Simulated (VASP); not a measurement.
Wanted: the native input for a VASP 6.6.1 run.

* Task: single point
* Functional: PBE
* Potentials or basis: VASP PAW PBE potentials, release 64 (Ni, Na_pv, O)
* Cutoff: 520 eV
* k mesh: 11 × 11 × 5
* Occupations: fermi-dirac, width 0.05 eV
* Spin: collinear spin, ferromagnetic start
* Starting moments: [1.0, 0.0, 0.0, 0.0] μB
* Further INCAR settings: ALGO = Normal; EDIFF = 1e-07; NBANDS = 26

The structure of NaNiO2 lies in POSCAR:

```
NaNiO2
1.0
    2.6650000000     -1.4300000000      0.0000000000
    2.6650000000      1.4300000000      0.0000000000
   -1.9576592612      0.0000000000      5.2359975379
Ni Na O
1 1 2
Direct
    0.0000000000      0.0000000000      0.0000000000
    0.5000000000      0.5000000000      0.5000000000
    0.7220000000      0.7220000000      0.2050000000
    0.2780000000      0.2780000000      0.7950000000
```

One way to write it, as run:

INCAR

```
PREC = Accurate
ENCUT = 520
EDIFF = 1E-7
ISMEAR = -1
SIGMA = 0.05
LREAL = False
LASPH = True
NELM = 120
ALGO = Normal
ISIF = 2
LWAVE = False
LCHARG = False
ISPIN = 2
MAGMOM = 1 0 0 0
LORBIT = 11
LMAXMIX = 4
GGA = PE
NBANDS = 26
```

KPOINTS

```
regular mesh
0
Gamma
  11 11 5
```

Potentials or basis: VASP PAW PBE potentials, release 64 (Ni, Na_pv, O).

Run with:

```sh
$ cat potpaw_PBE.64/Ni/POTCAR potpaw_PBE.64/Na_pv/POTCAR potpaw_PBE.64/O/POTCAR > POTCAR
$ mpirun -np 1 vasp_std > vasp.out
```

Results of the run:

* Pressure: 0.0 GPa
* Largest force: 0.894 eV/Å
* Band gap on the k mesh: none (metal or under the smearing width)
* Net moment: 1.00 μB per cell
* Site moments: Ni +0.73; Na +0.01; O +0.10 μB
* Valence electrons inside the program's atomic spheres: Ni 9.11; Na 6.08; O 4.96

Caveat: a cell with one magnetic atom can't hold antiferromagnetic order, which such compounds often take; semilocal functionals often make such compounds metallic where correlation or magnetic order opens a gap, which also shifts bond lengths.

It took 2.2 min on 1 thread of Intel(R) Xeon(R) 6975P-C (Granite Rapids), with other jobs on the host, peak memory 0.37 GiB.
